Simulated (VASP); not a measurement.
Input of a VASP 6.6.1 run:

run.py

```python
from ase.calculators.vasp import Vasp
from ase.dft.bandgap import bandgap
from ase.io import read

atoms = read('SrCoO3.cif', primitive_cell=True, subtrans_included=False)
atoms.set_initial_magnetic_moments([0.0, 2.0, 0.0, 0.0, 0.0])
calc = Vasp(
    directory='calc',
    xc='pbe',
    pp='PBE',
    setups='materialsproject',
    prec='Accurate',
    encut=520,
    ediff=1e-06,
    ismear=0,
    sigma=0.1,
    lreal=False,
    lasph=True,
    nelm=100,
    algo='Fast',
    isif=2,
    lwave=False,
    lcharg=False,
    ispin=2,
    lorbit=11,
    lmaxmix=4,
    kpts=[7, 7, 7],
    gamma=True,
)
atoms.calc = calc

print('energy (eV):', atoms.get_potential_energy())
print('free energy (eV):', atoms.get_potential_energy(force_consistent=True))
print('forces (eV/A):')
print(atoms.get_forces())
print('stress (eV/A^3, Voigt):', atoms.get_stress())
print('Fermi level (eV):', calc.get_fermi_level())
print('moment (muB):', atoms.get_magnetic_moment())
print('site moments (muB):', atoms.get_magnetic_moments())
gap, top, bottom = bandgap(calc)
print('band gap (eV):', gap, 'from (spin, k, band)', top, 'to', bottom)
```

SrCoO3.cif

```cif
data_SrCoO3
_cell_length_a 3.82890000
_cell_length_b 3.82890000
_cell_length_c 3.82890000
_cell_angle_alpha 90.00000000
_cell_angle_beta 90.00000000
_cell_angle_gamma 90.00000000
_space_group_name_H-M_alt 'Pm-3m'
_space_group_name_Hall '-P 4 2 3'
_space_group_IT_number 221
loop_
_space_group_symop_operation_xyz
'x,y,z'
'-x,-y,-z'
'-y,x,z'
'y,-x,-z'
'-x,-y,z'
'x,y,-z'
'y,-x,z'
'-y,x,-z'
'x,-y,-z'
'-x,y,z'
'-y,-x,-z'
'y,x,z'
'-x,y,-z'
'x,-y,z'
'y,x,-z'
'-y,-x,z'
'z,x,y'
'-z,-x,-y'
'z,-y,x'
'-z,y,-x'
'z,-x,-y'
'-z,x,y'
'z,y,-x'
'-z,-y,x'
'-z,x,-y'
'z,-x,y'
'-z,-y,-x'
'z,y,x'
'-z,-x,y'
'z,x,-y'
'-z,y,x'
'z,-y,-x'
'y,z,x'
'-y,-z,-x'
'x,z,-y'
'-x,-z,y'
'-y,z,-x'
'y,-z,x'
'-x,z,y'
'x,-z,-y'
'-y,-z,x'
'y,z,-x'
'-x,-z,-y'
'x,z,y'
'y,-z,-x'
'-y,z,x'
'x,-z,y'
'-x,z,-y'
loop_
_atom_site_label
_atom_site_type_symbol
_atom_site_symmetry_multiplicity
_atom_site_Wyckoff_symbol
_atom_site_fract_x
_atom_site_fract_y
_atom_site_fract_z
_atom_site_occupancy
Sr1 Sr 1 a 0.0000000000 0.0000000000 0.0000000000 1
Co1 Co 1 b 0.5000000000 0.5000000000 0.5000000000 1
O1 O 3 c 0.5000000000 0.0000000000 0.5000000000 1
```

Potentials or basis: VASP PAW PBE potentials, release 64 (Sr_sv, Co, O).

Run with:

```console
$ python run.py
```

Task: Predict the site moments.

Result: Sr +0.01; Co +2.02; O +0.20 μB.

Task: Predict the band gap on the k mesh.

Result: None (metal or under the smearing width).

Task: Estimate the pressure.

Result: 1.5 GPa.

Task: What does it give for the net moment?

Result: 2.81 μB per cell.

Caveat: a cell with one magnetic atom can't hold antiferromagnetic order, which such compounds often take; semilocal functionals often make such compounds metallic where correlation or magnetic order opens a gap, which also shifts bond lengths. With open d or f shells a metallic result of PBE can be an artefact of self-interaction; +U or a hybrid may open a gap.

Time and hardware: the PBE single point behind this (5 atoms in its input) took 99 s of wall time on one MPI rank of Intel Xeon Platinum 8488C (Sapphire Rapids). The host was shared, so the time is rough.
